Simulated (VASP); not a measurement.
Something may be wrong with this VASP 6.6.1 calculation of YN.

The input INCAR:

```
SYSTEM = YN
PREC = Accurate
ENCUT = 500
EDIFF = 1E-6
ISMEAR = -5
SIGMA = 0.05
LREAL = .FALSE.
LASPH = .TRUE.
NELM = 97
ALGO = Normal
ISIF = 2
LWAVE = .FALSE.
LCHARG = .FALSE.
GGA = PS
IVDW = 13
IBRION = 2
NSW = 2
EDIFFG = -0.02
```

File KPOINTS:

```
regular mesh
0
G
  9 9 9
  0 0 0
```

POSCAR

```
YN
1.0
    0.0000000000      2.4385000000      2.4385000000
    2.4385000000      0.0000000000      2.4385000000
    2.4385000000      2.4385000000      0.0000000000
Y N
1 1
Selective dynamics
Direct
    0.0040580000     -0.0000120000     -0.0019950000  F F F
    0.5007520000      0.5024990000      0.4992140000  T T T
```

Potentials or basis: VASP PAW PBE potentials, release 64 (Y_sv, N).

Run with:

```bash
$ cat potpaw_PBE.64/Y_sv/POTCAR potpaw_PBE.64/N/POTCAR > POTCAR
$ mpirun -np 1 vasp_std > vasp.out
```

OUTCAR:

```text
SYSTEM = YN
   PREC = Accurate
   ENCUT = 500
   EDIFF = 1E-6
   ISMEAR = -5
   LREAL = .FALSE.
   LASPH = .TRUE.
   NELM = 97
   ISIF = 2
   GGA = PS
   IVDW = 13
   IBRION = 2
   NSW = 2
   EDIFFG = -0.02

 ion  position               nearest neighbor table
   1  0.004  1.000  0.998-   2 2.43   2 2.43   2 2.44   2 2.44   2 2.44   2 2.45
   2  0.501  0.502  0.499-   1 2.43   1 2.43   1 2.44   1 2.44   1 2.44   1 2.45

  LATTYP: Found a face centered cubic cell.
[... 219 lines left out ...]
  Direction    XX          YY          ZZ          XY          YZ          ZX
  --------------------------------------------------------------------------------------
  -------------------------------------------------------------------------------------
  Total      -0.79405    -0.79642    -0.79741     0.00034    -0.00007     0.00015
  in kB     -43.86915   -44.00016   -44.05510     0.01894    -0.00407     0.00835
  external pressure =      -43.97 kB  Pullay stress =        0.00 kB

 VOLUME and BASIS-vectors are now :
 -----------------------------------------------------------------------------
  energy-cutoff  :      500.00
  volume of cell :       29.00
      direct lattice vectors                 reciprocal lattice vectors
     0.000000000  2.438500000  2.438500000    -0.205044084  0.205044084  0.205044084
     2.438500000  0.000000000  2.438500000     0.205044084 -0.205044084  0.205044084
     2.438500000  2.438500000  0.000000000     0.205044084  0.205044084 -0.205044084

 POSITION                                       TOTAL-FORCE (eV/Angst)
 -----------------------------------------------------------------------------------
      4.87211      2.44353      2.44837         0.007313     -0.004059     -0.001506
      2.44268      2.43842      2.44643        -0.007313      0.004059      0.001506
 -----------------------------------------------------------------------------------
    total drift:                               -0.000023     -0.000007     -0.000075

  FREE ENERGIE OF THE ION-ELECTRON SYSTEM (eV)
  ---------------------------------------------------
  free  energy   TOTEN  =       -19.4808716869 eV

  energy  without entropy=      -19.4808716869  energy(sigma->0) =      -19.48087169

 reached required accuracy - stopping structural energy minimisation
```

On the terminal:

```text
POSCAR found type information on POSCAR Y N
[... 19 lines left out ...]
 search vector abs. value=  0.348E-05
 reached required accuracy - stopping structural energy minimisation
```

**Question.** What happened, and what is wrong with the input?

**Answer.** The run converged. The input holds a flaw that was put in on purpose: too few ionic steps (NSW = 2). The program doesn't stop on it, so the numbers can't be trusted though the run ends normally.

Cost: the PBEsol+D4 relaxation behind this (2 atoms in its input) took 66 s on one MPI rank of Intel Xeon 6975P-C (Granite Rapids). The host was shared with other jobs.
